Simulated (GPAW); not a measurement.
## Zn2SeS: band structure with PBEsol

Crystal: Zn2SeS.

```xyz
4
Lattice="1.9537 1.1280 6.3837 -1.9537 1.1280 6.3837 0.0000 -2.2560 6.3837" Properties=species:S:1:pos:R:3 pbc="T T T"
Se    0.0000    0.0000   11.9603
Zn    0.0000    0.0000    9.5061
Zn    0.0000    0.0000    0.0717
S     0.0000    0.0000    2.4006
```

The cell comes from a database or a generator and needn't be the stable form of this composition.

```
Program             : GPAW 26.7.0
Task                : band structure
Functional          : PBEsol
Potentials or basis : PAW data sets generated in the run's folder for this functional
Cutoff              : 600 eV
Basis               : pw
k mesh              : 5 × 5 × 5
Occupations         : fermi-dirac, width 0.05 eV
Spin                : no spin polarisation
Maxiter             : 150
Band path           : GLB1,BZGX,QFP1Z,LP
Band points         : 60
```

```yaml
Pressure: -1.1 GPa
Largest_force: 0.022 eV/Å
Band_gap_on_the_k_mesh: 1.37 eV, direct
Band_gap_along_the_path: 1.37 eV, direct
```

Forces in eV/Å, atoms in the order of the input:
```
Se   0.000  0.000 -0.022
Zn   0.000  0.000 -0.003
Zn   0.000  0.000  0.015
S    0.000  0.000  0.010
```

Stress tensor (GPa, compression positive):
```
-1.09  0.00  0.00
 0.00 -1.09  0.00
 0.00  0.00 -1.22
```

Levels at the corners of the path, in eV from the valence-band top:
```
point  band 15  band 16  band 17  band 18  band 19  band 20  band 21  band 22
    Γ    -1.18    -0.19     0.00     0.00     1.37     2.73     5.81     5.81
    L    -2.76    -2.52    -2.10    -1.45     3.55     3.96     5.41     5.63
   B1    -3.32    -2.96    -1.99    -1.70     3.97     4.03     5.55     6.30
    B    -3.32    -2.96    -1.99    -1.70     3.97     4.03     5.55     6.30
    Z    -1.02    -1.02    -0.24    -0.24     2.60     3.12     6.17     6.29
    Γ    -1.18    -0.19     0.00     0.00     1.37     2.73     5.81     5.81
    X    -3.46    -2.89    -2.05    -1.71     3.77     4.70     5.31     6.10
    Q    -3.46    -2.89    -2.05    -1.71     3.77     4.70     5.31     6.10
    F    -2.47    -2.42    -1.03    -0.96     2.63     2.86     3.50     6.38
   P1    -2.46    -2.39    -1.49    -1.06     2.98     3.18     3.70     6.04
    Z    -1.02    -1.02    -0.24    -0.24     2.60     3.12     6.17     6.29
    L    -2.76    -2.52    -2.10    -1.45     3.55     3.96     5.41     5.63
    P    -2.46    -2.39    -1.49    -1.06     2.98     3.18     3.70     6.04
```

Wall time 4.6 min on 1 thread of Arm Neoverse V2, with other jobs on the host, peak memory 0.49 GiB.

Caveat: the program warned that so skewed a cell can give wrong results. PBEsol gaps usually lie below the measured ones, often by a third to a half.
